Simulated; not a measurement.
**Energy ranking of Mg2H6Ru structures**

Method: DFT PBEsol, scalar-relativistic, plane waves, PAW. All cells share a 420 eV cutoff and Γ-centred k meshes spaced at most 0.3 Å⁻¹ (0.19 for metals, 2π included).

These are static lattice energies at zero pressure. The comparison covers the computed candidates alone. The k mesh leaves about 4 meV/atom of noise in metals. Weakly bound directions are ill-defined at this level, which has no dispersion term (Mg2H6Ru P-3m1). No run is spin-polarised.

```tsv
#	started from	space group	atoms	V (Å³/atom)	ΔE (meV/atom)	gap on mesh (eV)
1	database cell	Fm-3m (No. 225)	9	7.9	0	2.98
2	sites of a reported K2ReF6 cell, changed	P-3m1 (No. 164)	9	10.0	131	2.43
3	sites of a reported Sc6FeSb2 cell	P-62m (No. 189)	9	7.9	542	0.00
```

The lowest structure: Space group Fm-3m (No. 225), cubic, a = 6.578 Å. Mg is coordinated by 12 H at 2.33 Å; H is coordinated by 1 Ru at 1.67 Å; Ru is coordinated by 6 H at 1.67 Å. Its energy against the elements is -0.404 eV/atom. Energies over the elements count from the lowest elemental structures computed at the same level (H₂ as a molecule), with no empirical corrections.

```xyz
9
Lattice="0.0000 3.2889 3.2889 3.2889 0.0000 3.2889 3.2889 3.2889 0.0000" Properties=species:S:1:pos:R:3 pbc="T T T"
Mg    4.9334    4.9334    4.9334
Mg    1.6445    1.6445    1.6445
H     3.2889    3.2889    4.9031
H     3.2889    1.6748    3.2889
H     1.6748    3.2889    3.2889
H     3.2889    3.2889    1.6748
H     3.2889    4.9031    3.2889
H     4.9031    3.2889    3.2889
Ru    0.0000    0.0000    0.0000
```

The second: Space group P-3m1 (No. 164), trigonal, a = 4.576 Å, c = 4.975 Å. Mg is coordinated by 9 H at 2.21–2.33 Å (next Ru at 2.72 Å); H is coordinated by 1 Ru at 1.68 Å; Ru is coordinated by 6 H at 1.68 Å.

Run times: 10 of the runs behind this (inputs of 2 to 9 atoms) took 0.89 s to 2.5 min of wall time each (median 7.8 s), on 1 to 4 threads of Arm Neoverse V2 or Intel Xeon 6975P-C (Granite Rapids), where recorded. For example: PBEsol relaxation (2 atoms), 6.5 s on one thread; PBEsol cell relaxation (6 runs, 2 to 9 atoms), 4 s to 2.5 min each on 1 to 4 threads. The times give a sense of scale, and aren't a controlled comparison. Some hosts were shared, and the program was a development build.
